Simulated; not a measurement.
## InP with Ti replacing In: field gradients at two levels of theory

Cell: a supercell of InP (zinc blende type, F-43m) built from an entry of the Crystallography Open Database (COD), with the ions relaxed around the defect (PBE).

Space group F-43m (No. 216); a = 17.5830 Å.

```csv
site,Wyckoff,site symmetry,x,y,z
Ti,4a,-43m,0.0000,0.0000,0.0000
In2,48h,..m,0.1666,0.0008,0.1666
In5,16e,.3m,0.3335,0.8335,0.1665
In9,16e,.3m,0.6669,0.6669,0.3331
In15,24f,2.mm,0.5000,0.6661,0.5000
P28,16e,.3m,0.0788,0.9212,0.0788
P29,24g,2.mm,0.2500,0.9164,0.2500
P33,48h,..m,0.5831,0.7497,0.4169
P41,16e,.3m,0.4167,0.5833,0.4167
P54,4c,-43m,0.7500,0.2500,0.7500
```

One atom of each set is listed; the run and its k-mesh use a cell of 54 atoms with edges of 12.43, 12.43, 12.43 Å.

First run. Method: Kohn–Sham DFT, PBE, plane waves and PAW, scalar-relativistic, 420 eV cutoff, Γ-centred 2×2×2 k-points, Fermi–Dirac smearing 0.01 eV, cell charge +1.

| site | V_zz (10²¹ V/m²) | η |
| --- | --- | --- |
| Ti | 0.00 | – |
| In2 | 4.72 | 0.46 |
| In5 | -0.67 | 0.00 |
| In9 | -0.76 | 0.00 |
| In15 | -0.60 | 0.91 |
| P28 | -3.79 | 0.00 |
| P29 | 1.29 | 0.25 |
| P33 | -0.37 | 0.30 |
| P41 | 0.077 | 0.00 |

Second run. The same atoms and settings, except that the functional is r2SCAN and the cutoff is 500 eV.

(1) What does the second run give?

Results:

(1) 

| site | V_zz | η | change of V_zz |
| --- | --- | --- | --- |
| Ti | 0.00 | – | 0.00 |
| In2 | 4.84 | 0.45 | +0.12 |
| In5 | -0.68 | 0.00 | -0.01 |
| In9 | -0.75 | 0.00 | +0.01 |
| In15 | -0.62 | 0.91 | -0.02 |
| P28 | -3.40 | 0.00 | +0.39 |
| P29 | 1.29 | 0.25 | 0.00 |
| P33 | -0.36 | 0.08 | +0.01 |
| P41 | 0.081 | 0.00 | 0.00 |

The largest change of V_zz is on P28, from -3.79 to -3.40. In per cent, |V_zz| changes by -2 to +3 on In, -10 to 0 on P (all sites that start above 0.5). Where |V_zz| stays above 0.1, η moves most on P33, from 0.30 to 0.08. Other sites without a gradient aren't listed.

The defect repeats with the cell of 54 atoms, so it feels its images: sites between two images don't show the values beside a lone defect, and zeros or small values of η there can come from the images' arrangement. The relaxation keeps the site symmetry -43m of the start, so the impurity can't leave its site; a start off the site could end lower. A uniform background compensates the cell's charge. Without spin–orbit coupling (the program notes it for In) the gradients can shift by some per cent, and by up to a factor of two as the program warns.
For the first run: With a gap of 0.7 eV on this mesh, small gradients can still move by 0.1 × 10²¹ V/m² or more as the k-mesh gets denser.
For the second run: With a gap of 1.0 eV on this mesh, small gradients can still move by 0.1 × 10²¹ V/m² or more as the k-mesh gets denser.

Cost: of two timed runs behind this (inputs of 54 atoms), the shorter took 1.9 min of wall time and the longer 3 min, on 4 threads of Arm Neoverse V1. Launch command: `dft run input.yaml --threads 4 --pin off --max-ram 8192MiB --backend cpu --events-out ev --progress --plain --runs-dir out`. The hosts were shared, and the program was a development build.
